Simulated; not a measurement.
# Ti₂C: what a set of calculations says

Plane-wave DFT with scalar-relativistic PAW potentials. The crystal relaxes under PBE to Fd-3m with a = 8.636 Å, 13.42 Å³/atom. No spin polarisation. Whether it is the stable form of this composition wasn't checked.

```yaml
crystal:
  lattice:
    - [0.00000, 4.31775, 4.31775]
    - [4.31775, 0.00000, 4.31775]
    - [4.31775, 4.31775, 0.00000]
  atoms:
    - { symbol: Ti, position: [0.85631, 0.38123, 0.38123] }
    - { symbol: Ti, position: [0.38123, 0.38123, 0.38123] }
    - { symbol: Ti, position: [0.38123, 0.38123, 0.85631] }
    - { symbol: Ti, position: [0.86877, 0.39369, 0.86877] }
    - { symbol: Ti, position: [0.86877, 0.86877, 0.86877] }
    - { symbol: Ti, position: [0.39369, 0.86877, 0.86877] }
    - { symbol: Ti, position: [0.86877, 0.86877, 0.39369] }
    - { symbol: Ti, position: [0.38123, 0.85631, 0.38123] }
    - { symbol: C, position: [0.62500, 0.62500, 0.62500] }
    - { symbol: C, position: [0.12500, 0.62500, 0.62500] }
    - { symbol: C, position: [0.62500, 0.62500, 0.12500] }
    - { symbol: C, position: [0.62500, 0.12500, 0.62500] }
```

Each line comes from a run of its own, at the level named and at that level's relaxed cell.

- Compression. PBE: B0 = 140 GPa, B' = 4.3.
- Elasticity. LDA: B = 154, G = 81, E = 207 GPa, ν = 0.28 (Hill).
- Under pressure. PBEsol: at 25 GPa the volume is 87.9 % of its rest value, relaxed within the start's symmetry (group found there: Fd-3m).

All values are for 0 K without zero-point motion.

Time and hardware: 15 of the runs behind this (inputs of 12 atoms) took 23 s to 10 min of wall time each (median 50 s), on 2 to 4 threads of Arm Neoverse V2 or Intel Xeon at 2.5 GHz (Skylake/Cascade Lake). Of these: PBE relaxation (7 runs), 23 to 34 s each on 2 threads; LDA elastic-constant run, 10 min on 4 threads. Each time covers all that its run computed. The hosts were shared with other jobs. The program was a development build.
